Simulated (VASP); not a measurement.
Crystal: MoSe2.

```xyz
3
Lattice="1.6460 0.9503 6.4640 -1.6460 0.9503 6.4640 0.0000 -1.9006 6.4640" Properties=species:S:1:pos:R:3 pbc="T T T"
Mo    0.0000    0.0000   12.9286
Se    0.0000    0.0000    4.8551
Se    0.0000    0.0000    8.0806
```

Measurements of this composition are mostly on another form, of space group No. 194.

| Quantity | Value |
| --- | --- |
| Program | VASP 6.6.1 |
| Task | relaxation of cell and atoms |
| Functional | PBE |
| Potentials or basis | VASP PAW PBE potentials, release 64 (Mo_sv, Se) |
| Cutoff | 520 eV |
| k mesh | 9 × 9 × 9 |
| Occupations | gaussian, width 0.1 eV |
| Spin | no spin polarisation |

At the start: pressure 8.0 GPa; volume 20.22 Å³/atom.

Problem. Where does the relaxation end?

Solution. Over 30 steps the energy falls by 40.0 meV/atom and the volume is 23.06 Å³/atom (+14.0 %); space group R3m (No. 160, to 0.05 Å).

The path:
```csv
step,energy change (eV),largest force (eV/Å),pressure (GPa),volume (Å³)
1,0.0000,1.1657,7.98,60.67
2,0.2344,1.9217,-10.97,69.92
3,-0.0956,0.1600,-0.30,63.69
4,-0.0958,0.1154,0.01,63.56
5,-0.0958,0.0952,0.14,63.50
6,-0.0978,0.1040,0.22,63.57
7,-0.1009,0.1972,0.47,63.79
8,-0.1022,0.1824,0.37,63.98
9,-0.1056,0.1629,0.10,64.53
10,-0.1093,0.2798,-0.36,65.63
11,-0.1096,0.3284,-0.55,66.10
12,-0.1107,0.3098,-0.47,66.23
13,-0.1133,0.2672,-0.24,66.62
14,-0.1160,0.1785,0.26,67.40
15,-0.1161,0.1880,0.40,67.62
16,-0.1176,0.0942,0.17,68.02
17,-0.1184,0.1283,-0.17,68.66
18,-0.1190,0.0975,-0.18,68.78
19,-0.1196,0.0798,-0.18,69.06
20,-0.1198,0.0205,0.16,68.99
21,-0.1198,0.0252,0.09,69.00
22,-0.1199,0.0130,0.08,69.07
23,-0.1199,0.0041,0.05,69.15
24,-0.1199,0.0019,0.05,69.14
25,-0.1199,0.0006,0.05,69.13
26,-0.1199,0.0010,0.08,69.14
27,-0.1199,0.0018,0.05,69.14
28,-0.1199,0.0120,-0.03,69.19
29,-0.1199,0.0100,-0.03,69.18
30,-0.1199,0.0080,-0.01,69.18
```

Final structure:
```cif
data_structure
_symmetry_space_group_name_H-M 'P 1'
_symmetry_Int_Tables_number 1
_cell_length_a 7.4811
_cell_length_b 7.4811
_cell_length_c 7.4811
_cell_angle_alpha 25.669
_cell_angle_beta 25.669
_cell_angle_gamma 25.669
_cell_volume 69.18
loop_
_atom_site_label
_atom_site_type_symbol
_atom_site_fract_x
_atom_site_fract_y
_atom_site_fract_z
_atom_site_occupancy
Mo1 Mo 0.66681 0.66681 0.66681 1
Se1 Se 0.25650 0.25650 0.25650 1
Se2 Se 0.41046 0.41046 0.41046 1
```

Caveat: the volume moved by +14 % from the deposited cell, more than functionals usually miss.

Run time: the PBE cell relaxation behind this (3 atoms in its input) took 35 min on one MPI rank of Intel Xeon 6975P-C (Granite Rapids). Command: `mpirun -np 1 vasp_std > vasp.out`. The host was shared with other jobs, which can slow a run.
